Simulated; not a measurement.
CsCl: input, output and frames of a trajectory

Theory: DFT PBE, scalar-relativistic, plane waves, PAW. The runs took a 420 eV cutoff, a Γ-centred 1×1×1 mesh and Fermi–Dirac smearing (0.16 eV). The mesh is coarse. No spin polarisation.

16 atoms, starting at 1.06 times the perfect crystal's volume (space group Pm-3m, the cell as given, not relaxed at this level); Langevin thermostat at 1800 K (friction 0.05 fs⁻¹), fixed cell; 30 steps of 12 fs. The run is short and not equilibrated. The time step is too long for these atoms, so the motion is inaccurate.

The calculation finished and met its thresholds.

Command:
```bash
dft run input.yaml --threads 4 --pin off --max-ram 5120MiB --backend cpu --events-out ev --progress --plain --runs-dir out
```

Input:
```yaml
crystal:
  lattice:
    - [0.0, 0.0, 8.4077273337]
    - [8.4077273337, 0.0, 0.0]
    - [0.0, 8.4077273337, 0.0]
  atoms:
    - { symbol: Cs, position: [0.0, 0.0, 0.0] }
    - { symbol: Cs, position: [0.5, 0.0, 0.0] }
    - { symbol: Cs, position: [0.0, 0.0, 0.5] }
    - { symbol: Cs, position: [0.5, 0.0, 0.5] }
    - { symbol: Cs, position: [0.0, 0.5, 0.0] }
    - { symbol: Cs, position: [0.5, 0.5, 0.0] }
    - { symbol: Cs, position: [0.0, 0.5, 0.5] }
    - { symbol: Cs, position: [0.5, 0.5, 0.5] }
    - { symbol: Cl, position: [0.25, 0.25, 0.25] }
    - { symbol: Cl, position: [0.75, 0.25, 0.25] }
    - { symbol: Cl, position: [0.25, 0.25, 0.75] }
    - { symbol: Cl, position: [0.75, 0.25, 0.75] }
    - { symbol: Cl, position: [0.25, 0.75, 0.25] }
    - { symbol: Cl, position: [0.75, 0.75, 0.25] }
    - { symbol: Cl, position: [0.25, 0.75, 0.75] }
    - { symbol: Cl, position: [0.75, 0.75, 0.75] }
basis:
  ecutwfc: 420
kpoints:
  mp_grid: { grid: [1, 1, 1], shift: [0.0, 0.0, 0.0] }
hamiltonian:
  xc: pbe
scf:
  occupations: { method: fermi_dirac, width: 0.1551 }
  lower_state_search: "off"
  convergence: { dr2_threshold: 1.0e-07 }
output:
  forces: true
  stress: true
md:
  timestep: 12.0
  n_steps: 30
  ensemble: nvt_langevin
  temperature: 1800.0
  initial_velocities: maxwell_boltzmann
  seed: 95191
  friction: 0.05
```

Output (its end):
```
...
md step    30: t =   360.00 fs T =  1324.4 K  F+E_penalty+E_count = -54029.33849611 eV  E_kin = 2.739119 eV  P_inst = 4.0109 GPa (7 SCF iters)
SCF converged after 7 iterations
Free energy (F): -54029.338496 eV
Harris-Foulkes:  -54029.338496 eV  (|F-HF|=2.31e-8)
Internal energy: -54029.338487 eV  (E = F + TS)
E sigma→0 (E₀):  -54029.338492 eV
Entropy (-TS):   -0.000009 eV (-0.001 meV/atom)
Fermi energy:    5.205149 eV
--- Per-component energies (eV) ---
  E_band       = -490.275977
  E_kinetic    = 2451.719237
  E_local      = -3951.907419  (includes V_loc(G=0)·N_el)
  E_nonlocal   = 469.930663
  E_hartree    = 1344.276159
  E_xc         = -2266.525719
  E_vxc        = -2007.530101  (∫ρ·V_xc dr)
  E_paw        = -45808.615380  (= ΣΔE_a)
  E_vpaw       = -141.042497  (= ΣTr[D̂ρ^β])
  E_aug_tail   = 0.000707  (compensation charges beyond the density's cutoff)
  E_ewald      = -6268.216736
  E_smearing   = -0.000009  (= −TS)
  E_closure    = 0.000000  (closes the sum)
  Σ components = -54029.338496   (vs F -54029.338496, Δ=0.00e0)
--- Forces (eV/Å), atoms counted from 1 ---
  atom   1  Cs     0.00661118     0.21334923     0.09106241
  atom   2  Cs    -0.17724150    -0.15442053    -0.36279380
  atom   3  Cs     0.15337069    -1.24029015     0.92848201
  atom   4  Cs     1.40737397     0.57493904     0.67621611
  atom   5  Cs     0.58473470    -0.24691851    -0.36600835
  atom   6  Cs     0.40794862    -0.04439906    -0.14005513
  atom   7  Cs    -1.30823497     1.50883844     0.22463765
  atom   8  Cs    -0.93304697     0.27041838    -0.03815047
  atom   9  Cl     0.03441798     0.37323803     0.24861944
  atom  10  Cl    -0.66486072     0.00955121     0.47514553
  atom  11  Cl     0.16048537     0.00128917     0.64289306
  atom  12  Cl     1.02124987     0.53333558    -0.82800381
  atom  13  Cl     0.23796960    -0.98180475     0.08331606
  atom  14  Cl     0.95354856    -1.00283775    -1.14471152
  atom  15  Cl    -0.43416888    -0.16532864     0.58806790
  atom  16  Cl    -1.45017456     0.35102208    -1.07871321
  max |Σ_I F_I| component: 1.82e-5 eV/Å
--- Stress (GPa, compression-positive) ---
        3.714679      -0.232045       0.043837
       -0.232045       3.148187       0.337787
        0.043837       0.337787       3.692976
  P = ⅓ Tr σ = 3.5186 GPa (35.186 kbar)
--- MD trajectory: 30 steps, t = 0.0 → 360.0 fs ---
  final state: T = 1324.4 K   F+E_penalty+E_count = -54029.33849611 eV   E_kin = 2.739119 eV
```

Frames along the run (Å, eV/Å; dE is the potential energy from the first frame):

```xyz
16
Lattice="0.000 0.000 8.408 8.408 0.000 0.000 0.000 8.408 0.000" Properties=species:S:1:pos:R:3:forces:R:3 pbc="T T T" time_fs=0.00 dE_eV=0.0000 T_K=1688
Cs    0.000    0.000    0.000    0.000    0.000    0.000
Cs    0.000    0.000    4.204    0.000    0.000    0.000
Cs    0.000    4.204    0.000    0.000    0.000    0.000
Cs    0.000    4.204    4.204    0.000    0.000    0.000
Cs    4.204    0.000    0.000    0.000    0.000    0.000
Cs    4.204    0.000    4.204    0.000    0.000    0.000
Cs    4.204    4.204    0.000    0.000    0.000    0.000
Cs    4.204    4.204    4.204    0.000    0.000    0.000
Cl    2.102    2.102    2.102    0.000    0.000    0.000
Cl    2.102    2.102    6.306    0.000    0.000    0.000
Cl    2.102    6.306    2.102    0.000    0.000    0.000
Cl    2.102    6.306    6.306    0.000    0.000    0.000
Cl    6.306    2.102    2.102    0.000    0.000    0.000
Cl    6.306    2.102    6.306    0.000    0.000    0.000
Cl    6.306    6.306    2.102    0.000    0.000    0.000
Cl    6.306    6.306    6.306    0.000    0.000    0.000
16
Lattice="0.000 0.000 8.408 8.408 0.000 0.000 0.000 8.408 0.000" Properties=species:S:1:pos:R:3:forces:R:3 pbc="T T T" time_fs=24.00 dE_eV=0.2047 T_K=1716
Cs   -0.057    0.020    0.064   -0.016   -0.075   -0.054
Cs    0.091    0.068    4.244   -0.181   -0.027   -0.090
Cs    0.017    4.183    0.114    0.043    0.096   -0.134
Cs   -0.008    4.256    4.306    0.079   -0.053   -0.060
Cs    4.120   -0.010   -0.049   -0.012   -0.004    0.116
Cs    4.169   -0.020    4.352    0.144   -0.002   -0.228
Cs    4.257    4.240    0.077   -0.020   -0.038   -0.120
Cs    4.308    4.183    4.106   -0.119   -0.035    0.098
Cl    1.980    2.072    1.986    0.279    0.001   -0.011
Cl    2.085    2.026    6.150    0.049    0.144    0.168
Cl    2.008    6.306    2.042    0.117   -0.024   -0.084
Cl    2.082    6.370    6.019    0.102   -0.104    0.286
Cl    6.535    2.254    2.060   -0.284   -0.123    0.066
Cl    6.241    1.940    6.398   -0.022    0.077   -0.023
Cl    6.292    6.255    2.139   -0.073    0.127   -0.134
Cl    6.304    6.182    6.156   -0.087    0.040    0.202
16
Lattice="0.000 0.000 8.408 8.408 0.000 0.000 0.000 8.408 0.000" Properties=species:S:1:pos:R:3:forces:R:3 pbc="T T T" time_fs=60.00 dE_eV=1.0322 T_K=1880
Cs   -0.069    0.228    0.097    0.178   -0.486   -0.036
Cs    0.207    0.091    4.265   -0.785    0.204   -0.424
Cs    0.006    4.149    0.121    0.087    0.195   -0.029
Cs   -0.035    4.226    4.406    0.037   -0.152   -0.322
Cs    4.060    0.029   -0.049    0.021   -0.057    0.185
Cs    4.135    0.014    4.414    0.409   -0.196   -0.327
Cs    4.391    4.212    0.142   -0.002    0.032   -0.083
Cs    4.294    4.144    4.099   -0.042    0.125    0.091
Cl    2.046    2.054    2.187    0.390    0.190   -0.417
Cl    2.166    2.082    5.871    0.160    0.474    0.742
Cl    1.653    6.331    2.066    0.391   -0.193   -0.286
Cl    1.796    6.498    5.859    0.788   -0.527    0.812
Cl    6.549    2.022    2.091   -0.474    0.478    0.053
Cl    6.438    1.894    6.467   -0.371    0.289   -0.066
Cl    6.163    6.676    2.247   -0.284   -0.329   -0.342
Cl    6.488    6.206    6.113   -0.505   -0.045    0.449
16
Lattice="0.000 0.000 8.408 8.408 0.000 0.000 0.000 8.408 0.000" Properties=species:S:1:pos:R:3:forces:R:3 pbc="T T T" time_fs=84.00 dE_eV=1.2319 T_K=1571
Cs   -0.087    0.351    0.081    0.454   -0.960   -0.020
Cs    0.214    0.135    4.333   -0.727   -0.028   -0.490
Cs    0.089    4.046    0.053    0.091    0.454    0.014
Cs    0.109    4.075    4.441   -0.400    0.202   -0.525
Cs    4.128   -0.052    0.043    0.038   -0.107    0.131
Cs    4.043   -0.066    4.415    0.502   -0.257   -0.298
Cs    4.448    4.150    0.088    0.025    0.068   -0.070
Cs    4.290    4.076    4.099    0.191    0.285   -0.043
Cl    2.217    1.981    2.095    0.230    0.135   -0.300
Cl    2.239    2.217    5.812    0.245    0.077    0.915
Cl    1.581    6.253    2.106    0.398   -0.120   -0.298
Cl    1.776    6.414    5.857    0.750   -0.332    0.776
Cl    6.547    1.993    1.977   -0.518    0.579    0.287
Cl    6.429    1.811    6.420   -0.438    0.322   -0.164
Cl    6.228    6.669    2.256   -0.375   -0.239   -0.285
Cl    6.528    6.090    6.141   -0.466   -0.079    0.369
16
Lattice="0.000 0.000 8.408 8.408 0.000 0.000 0.000 8.408 0.000" Properties=species:S:1:pos:R:3:forces:R:3 pbc="T T T" time_fs=108.00 dE_eV=1.0919 T_K=1932
Cs   -0.037    0.477    0.142    0.579   -1.272    0.018
Cs    0.245    0.129    4.361   -0.466   -0.442   -0.249
Cs    0.241    4.012   -0.012   -0.009    0.676    0.013
Cs    0.210    3.919    4.423   -0.500    0.648   -0.454
Cs    4.219   -0.131    0.095    0.063   -0.230    0.024
Cs    3.976   -0.133    4.428    0.573   -0.245   -0.223
Cs    4.505    4.033   -0.028    0.001    0.212   -0.115
Cs    4.365    4.011    4.024    0.260    0.400   -0.053
Cl    2.446    1.976    2.052   -0.077    0.038   -0.077
Cl    2.378    2.350    5.960    0.204   -0.285    0.685
Cl    1.732    6.097    2.060    0.366    0.015    0.006
Cl    1.939    6.308    6.100    0.285   -0.070    0.284
Cl    6.483    2.058    1.918   -0.328    0.534    0.466
Cl    6.482    1.756    6.447   -0.391    0.361   -0.382
Cl    6.400    6.703    2.194   -0.317   -0.143   -0.046
Cl    6.527    6.174    6.259   -0.243   -0.198    0.103
16
Lattice="0.000 0.000 8.408 8.408 0.000 0.000 0.000 8.408 0.000" Properties=species:S:1:pos:R:3:forces:R:3 pbc="T T T" time_fs=144.00 dE_eV=1.8264 T_K=1492
Cs    0.058    0.598    0.104    1.165   -1.993    0.908
Cs    0.176    0.180    4.318   -0.197   -0.499   -0.061
Cs    0.439    3.896   -0.113    0.130    1.261    0.037
Cs    0.121    3.973    4.428   -0.078    0.640   -0.221
Cs    4.276   -0.189    0.139    0.008   -0.478    0.079
Cs    3.991   -0.240    4.417    0.398   -0.352   -0.145
Cs    4.582    3.884   -0.120   -0.062    0.561   -0.169
Cs    4.319    3.960    3.992    0.467    0.796   -0.156
Cl    2.744    2.098    2.009   -0.415   -0.311    0.005
Cl    2.677    2.343    5.989   -0.520   -0.457    0.436
Cl    1.845    6.115    1.978    0.445    0.016    0.332
Cl    2.132    6.197    6.465    0.203    0.209   -0.263
Cl    6.694    2.532    1.904   -0.034   -0.044    0.662
Cl    6.462    1.556    6.775   -0.869    0.704   -1.422
Cl    6.775    6.756    2.268   -0.510    0.128    0.159
Cl    6.647    6.150    6.580   -0.131   -0.182   -0.180
16
Lattice="0.000 0.000 8.408 8.408 0.000 0.000 0.000 8.408 0.000" Properties=species:S:1:pos:R:3:forces:R:3 pbc="T T T" time_fs=168.00 dE_eV=2.4856 T_K=2092
Cs    0.164    0.521    0.071    1.244   -1.877    0.903
Cs    0.110    0.207    4.361    0.032   -0.328    0.013
Cs    0.347    3.886   -0.033    0.484    1.325   -0.318
Cs   -0.109    4.067    4.312    0.241    0.599    0.058
Cs    4.224   -0.146    0.198    0.167   -0.655   -0.038
Cs    4.011   -0.319    4.407    0.333   -0.507   -0.179
Cs    4.573    3.890   -0.023    0.149    0.817   -0.653
Cs    4.344    3.865    4.037    0.869    1.360   -0.941
Cl    2.771    2.223    1.718   -0.689   -0.384    0.666
Cl    2.873    2.298    5.795   -1.333   -0.843    1.227
Cl    1.980    6.291    2.046    0.404   -0.055    0.351
Cl    2.206    6.265    6.620    0.139    0.151   -0.341
Cl    6.774    2.509    1.836   -0.320   -0.329    0.950
Cl    6.482    1.431    6.838   -0.968    0.769   -1.462
Cl    6.951    6.686    2.423   -0.617   -0.008    0.079
Cl    6.715    5.989    6.775   -0.135   -0.036   -0.316
16
Lattice="0.000 0.000 8.408 8.408 0.000 0.000 0.000 8.408 0.000" Properties=species:S:1:pos:R:3:forces:R:3 pbc="T T T" time_fs=192.00 dE_eV=2.7259 T_K=2109
Cs    0.266    0.389    0.144    0.768   -1.363    0.563
Cs    0.047    0.181    4.398    0.300   -0.112    0.180
Cs    0.298    3.894   -0.038    0.497    0.838   -0.168
Cs   -0.222    4.106    4.156    0.386    0.388    0.213
Cs    4.155   -0.060    0.263    0.651   -1.052   -0.416
Cs    4.142   -0.393    4.350    0.362   -0.373   -0.044
Cs    4.628    3.846   -0.020    0.398    1.227   -1.180
Cs    4.365    3.889    4.083    0.764    1.288   -0.821
Cl    2.869    2.254    1.571   -1.370   -0.058    1.280
Cl    2.784    2.160    5.562   -1.314   -0.687    1.166
Cl    2.103    6.499    2.235    0.347   -0.265    0.207
Cl    2.331    6.411    6.656    0.033   -0.087   -0.250
Cl    6.664    2.342    1.784   -0.031   -0.235    0.997
Cl    6.575    1.389    6.818   -0.781    0.704   -1.086
Cl    7.134    6.665    2.438   -0.827   -0.262   -0.150
Cl    6.817    5.985    6.936   -0.184    0.047   -0.492
16
Lattice="0.000 0.000 8.408 8.408 0.000 0.000 0.000 8.408 0.000" Properties=species:S:1:pos:R:3:forces:R:3 pbc="T T T" time_fs=216.00 dE_eV=1.9976 T_K=2118
Cs    0.365    0.302    0.230   -0.110   -0.665    0.008
Cs    0.118    0.163    4.399    0.058   -0.147    0.250
Cs    0.422    3.986   -0.050    0.341    0.557   -0.332
Cs   -0.263    4.166    4.052    0.729    0.398    0.624
Cs    4.108   -0.055    0.303    0.553   -0.557   -0.203
Cs    4.352   -0.375    4.338    0.408   -0.089    0.292
Cs    4.696    3.816    0.016   -0.022    1.207   -1.574
Cs    4.415    3.935    4.048   -0.227    0.336    0.332
Cl    2.808    2.446    1.735   -1.117   -0.499    0.832
Cl    2.523    1.848    5.677   -0.145    0.500    0.433
Cl    2.261    6.487    2.590   -0.064   -0.307   -0.162
Cl    2.429    6.406    6.735   -0.038   -0.150   -0.133
Cl    6.659    2.624    1.835    0.348   -0.863    0.754
Cl    6.425    1.413    6.741   -0.039    0.381   -0.424
Cl    7.030    6.695    2.446   -0.597   -0.126   -0.274
Cl    6.779    6.054    7.005   -0.077    0.023   -0.424
16
Lattice="0.000 0.000 8.408 8.408 0.000 0.000 0.000 8.408 0.000" Properties=species:S:1:pos:R:3:forces:R:3 pbc="T T T" time_fs=252.00 dE_eV=2.2274 T_K=1898
Cs    0.479    0.242    0.315   -0.716   -0.444   -0.118
Cs    0.206    0.295    4.473   -0.694   -0.702   -0.237
Cs    0.664    4.103    0.017   -0.344    0.552   -0.352
Cs   -0.342    4.134    4.183    0.729    0.745    0.646
Cs    4.021    0.051    0.224    0.695   -0.387   -0.127
Cs    4.338   -0.415    4.363    1.351   -0.098    0.309
Cs    4.759    3.878    0.033   -0.334    0.755   -0.850
Cs    4.351    3.882    4.078   -0.021    0.462    0.476
Cl    2.429    2.548    2.085   -0.118   -0.500   -0.190
Cl    2.588    1.663    5.593   -0.018    1.079    1.161
Cl    2.263    6.526    2.941   -0.598   -0.618   -0.977
Cl    2.326    6.311    6.566    0.200   -0.078    0.311
Cl    6.648    2.681    1.966    0.243   -0.842    0.009
Cl    6.324    1.634    6.414    0.055    0.425    0.158
Cl    6.899    6.805    2.366   -0.258   -0.124   -0.091
Cl    6.871    6.316    6.976   -0.171   -0.225   -0.130
16
Lattice="0.000 0.000 8.408 8.408 0.000 0.000 0.000 8.408 0.000" Properties=species:S:1:pos:R:3:forces:R:3 pbc="T T T" time_fs=276.00 dE_eV=2.4574 T_K=1447
Cs    0.391    0.250    0.331   -0.479   -0.305   -0.013
Cs    0.191    0.370    4.568   -0.964   -1.013   -0.354
Cs    0.727    4.146    0.135   -0.657    0.776   -0.480
Cs   -0.249    4.101    4.228    0.696    0.942    0.679
Cs    4.007    0.076    0.166    0.629   -0.412   -0.094
Cs    4.265   -0.467    4.374    1.808   -0.072    0.431
Cs    4.708    3.871    0.032    0.157    0.613   -0.370
Cs    4.370    3.885    4.019    0.030    0.478    0.368
Cl    2.396    2.498    2.034    0.148   -0.513    0.027
Cl    2.628    1.696    5.448   -0.002    1.299    1.319
Cl    2.381    6.530    2.783   -0.892   -0.758   -1.141
Cl    2.383    6.301    6.554    0.140   -0.208    0.267
Cl    6.726    2.536    2.161   -0.212   -0.546   -0.605
Cl    6.266    1.831    6.397    0.111    0.375    0.099
Cl    6.952    6.853    2.374   -0.232   -0.253    0.099
Cl    6.956    6.606    7.075   -0.280   -0.406   -0.233
16
Lattice="0.000 0.000 8.408 8.408 0.000 0.000 0.000 8.408 0.000" Properties=species:S:1:pos:R:3:forces:R:3 pbc="T T T" time_fs=300.00 dE_eV=2.2706 T_K=1991
Cs    0.300    0.284    0.314   -0.106    0.083    0.108
Cs    0.203    0.356    4.752   -0.601   -0.824   -0.328
Cs    0.731    4.301    0.159   -0.654    0.384   -0.028
Cs   -0.151    4.081    4.320    0.482    0.759    0.334
Cs    4.033    0.077    0.149    0.648   -0.458   -0.060
Cs    4.234   -0.530    4.450    1.349    0.342    0.621
Cs    4.691    3.866    0.065    0.108    0.999   -0.200
Cs    4.444    3.897    4.032    0.367    0.785   -0.127
Cl    2.555    2.403    1.825   -0.204   -0.354    0.365
Cl    2.713    2.001    5.393   -0.704    0.045    1.080
Cl    2.576    6.426    2.641   -0.867   -0.635   -0.957
Cl    2.430    6.251    6.727    0.166    0.065   -0.186
Cl    6.727    2.527    2.164    0.087   -0.421   -0.243
Cl    6.205    2.088    6.504    0.538   -0.165   -0.361
Cl    7.007    6.840    2.161   -0.234   -0.240    0.658
Cl    7.016    6.646    7.111   -0.374   -0.367   -0.677
16
Lattice="0.000 0.000 8.408 8.408 0.000 0.000 0.000 8.408 0.000" Properties=species:S:1:pos:R:3:forces:R:3 pbc="T T T" time_fs=336.00 dE_eV=2.4958 T_K=2453
Cs    0.182    0.455    0.326    0.255    0.501   -0.183
Cs    0.246    0.205    4.877   -0.439   -0.479   -0.324
Cs    0.618    4.566    0.243   -0.042   -0.338    0.374
Cs   -0.117    4.059    4.337    0.778    0.634    0.560
Cs    4.008   -0.026    0.260    0.861   -0.609   -0.488
Cs    4.093   -0.483    4.512    0.708    0.163    0.125
Cs    4.870    3.950    0.115   -0.848    1.526    0.134
Cs    4.640    4.050    4.098   -0.380    0.274    0.020
Cl    2.762    2.205    1.767   -0.542    0.437    0.599
Cl    2.664    2.153    5.507   -0.573    0.084    0.502
Cl    2.570    6.360    2.336   -0.289   -0.301    0.063
Cl    2.562    6.084    6.787    0.273    0.240   -0.564
Cl    6.783    2.725    2.091    0.312   -0.723    0.128
Cl    6.066    2.166    6.642    1.006   -0.863   -1.094
Cl    7.075    6.999    2.029   -0.547   -0.462    1.096
Cl    7.194    6.538    7.082   -0.532   -0.084   -0.949
16
Lattice="0.000 0.000 8.408 8.408 0.000 0.000 0.000 8.408 0.000" Properties=species:S:1:pos:R:3:forces:R:3 pbc="T T T" time_fs=360.00 dE_eV=2.8939 T_K=1324
Cs    0.148    0.493    0.336    0.007    0.213    0.091
Cs    0.244    0.131    4.857   -0.177   -0.154   -0.363
Cs    0.568    4.621    0.249    0.153   -1.240    0.928
Cs   -0.270    4.109    4.372    1.407    0.575    0.676
Cs    4.091   -0.166    0.337    0.585   -0.247   -0.366
Cs    4.046   -0.412    4.542    0.408   -0.044   -0.140
Cs    4.962    3.994    0.063   -1.308    1.509    0.225
Cs    4.745    4.155    4.188   -0.933    0.270   -0.038
Cl    2.565    2.053    1.829    0.034    0.373    0.249
Cl    2.701    2.252    5.471   -0.665    0.010    0.475
Cl    2.362    6.322    2.172    0.160    0.001    0.643
Cl    2.322    6.068    6.743    1.021    0.533   -0.828
Cl    6.723    2.813    2.107    0.238   -0.982    0.083
Cl    6.056    2.077    6.698    0.954   -1.003   -1.145
Cl    6.959    6.944    2.235   -0.434   -0.165    0.588
Cl    7.477    6.469    7.033   -1.450    0.351   -1.079
```

Wall time of the runs with 16 atoms in the input: PBE single point, 1.4 s; PBE dynamics run, 38 s. They ran on 4 threads (processor not recorded). Each time covers all that its run computed. The program was a development build.
